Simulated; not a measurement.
Runs of the program on NbAl3. The structure is tetragonal, space group I4/mmm (No. 139). The conventional cell has a = 3.834 Å, b = 3.834 Å, c = 8.585 Å, α = 90.00°, β = 90.00°, γ = 90.00°. Around Nb (site symmetry 4/mmm) lie 12 Al at 2.71 to 2.88 Å. Al (site symmetry -4m2) has 8 Al at 2.71 to 2.88 Å and 4 Nb at 2.88 Å as nearest neighbours. Around Al (site symmetry 4/mmm) lie 4 Nb at 2.71 Å and 8 Al at 2.88 Å. The cell comes from a database or a generator and needn't be the stable form of this composition.

```csv
task,level,potentials or basis,cutoff (eV),basis error allowed,pressure (GPa),V0 of scaled cells (Å³/atom),B0 (GPa)
band structure,PBEsol,"all-electron LAPW, scalar-relativistic",190,0.002 eV/atom,-1.0,-,-
band structure,PBEsol,"all-electron LAPW, inner shells corrected to Dirac's equation",190,0.002 eV/atom,-1.0,-,-
equation of state,PBEsol,"all-electron LAPW, scalar-relativistic",-,0.001 eV/atom,-,15.65,133
band structure,LDA,"all-electron LAPW, scalar-relativistic",190,0.002 eV/atom,(b),-,-
single point,PBEsol,"all-electron LAPW, scalar-relativistic",207,0.001 eV/atom,-1.0,-,-
band structure,PBEsol,all-electron PAW datasets made for the crystal,240,-,-1.0,-,-
band structure,PBEsol,"all-electron LAPW, non-relativistic",190,0.002 eV/atom,-0.6,-,-
equation of state,LDA,"all-electron LAPW, scalar-relativistic",-,0.002 eV/atom,-,15.29,(a)
```

Alike in all rows: no spin polarisation; cell as given; k mesh 10 × 10 × 10; smearing fermi-dirac 0.05 eV.

Question: Fill in the values left out.

Answer: (a) 138; (b) -4.0.

Caveats: the cell was scaled at fixed shape and fractional positions, which overstates the stiffness of a crystal with free parameters, most of all of layers and chains (some runs); relativity is left out, which matters for the heavier elements (some runs).

Not every run made on this cell is shown here.

Wall-clock times with 4 atoms in the input: LDA band structure, 26 s; PBEsol band structure (4 runs), 15 to 28 s each; PBEsol single point, 31 s; LDA equation of state, 2.3 min; PBEsol equation of state, 3.7 min. They ran on 2 threads of various Arm Neoverse and Intel Xeon processors. The times give a sense of scale, and aren't a controlled comparison. The hosts were shared, and the program was a development build.
